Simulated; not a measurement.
Wanted: the native input for a run.

- Task: single point
- Functional: SVWN5
- Potentials or basis: JTH PAW LDA
- Cutoff: 1380 eV
- Density cutoff: 6900 eV
- k mesh: 5 × 5 × 5
- Occupations: cold, width 0.025 eV
- Spin: collinear spin, ferromagnetic start
- Starting moments: [0.5, 0.0, 0.0, 0.0, 0.0] μB

KNbO3:

```
Nb K O
1.0
     4.03334    0.05561    0.02685
     0.05561    3.99982    0.01363
     0.02730    0.01386    4.02254
Nb K O
1 1 3
Direct
  0.50000 0.50000 0.50000
  0.00000 0.00000 0.01800
  0.00000 0.50000 0.54000
  0.50000 0.00000 0.54000
  0.50000 0.50000 0.04400
```

The cell isn't the ideal one: cell strained at random at fixed volume.

One way to write it, as run:

input.yaml

```yaml
crystal:
  lattice:
    - [4.033342, 0.055609, 0.026846]
    - [0.055609, 3.999817, 0.013633]
    - [0.027296, 0.013861, 4.02254]
  atoms:
    - { symbol: Nb, position: [0.5, 0.5, 0.5], spin: 0.5 }
    - { symbol: K, position: [0.0, 0.0, 0.018] }
    - { symbol: O, position: [0.0, 0.5, 0.54] }
    - { symbol: O, position: [0.5, 0.0, 0.54] }
    - { symbol: O, position: [0.5, 0.5, 0.044] }
hamiltonian:
  xc: { exchange: slater, correlation: vwn5 }
  pseudopotentials: { kind: paw, xc_functional: lda, accuracy: standard }
magnetization:
  spin_polarized: true
kpoints:
  mp_grid: { grid: [5, 5, 5] }
scf:
  occupations: { method: cold, width: 0.025 }
  mixing: { algorithm: anderson, beta: 0.9 }
output:
  forces: true
  stress: true
  eigenvalues: true
```

Potentials or basis: JTH PAW LDA.

Command:

```bash
$ dft run input.yaml --threads 2 --pin off --max-ram 5120MiB --backend cpu --events-out ev --progress --plain --runs-dir out
```

It gave:

The pressure is -6.8 GPa and the largest force is 0.522 eV/Å. The band gap on the k mesh is 1.61 eV, indirect (least direct gap 2.20 eV). The net moment is 0.00 μB per cell. The absolute moment is 0.00 μB per cell.

Caveat: odd divisions of the mesh miss points on the zone boundary, where band edges often lie, so the gap on the mesh can be too wide; the starting moments weren't kept.

It took 86 s on 2 threads of Arm Neoverse V1 (shared host), peak memory 1.2 GiB.
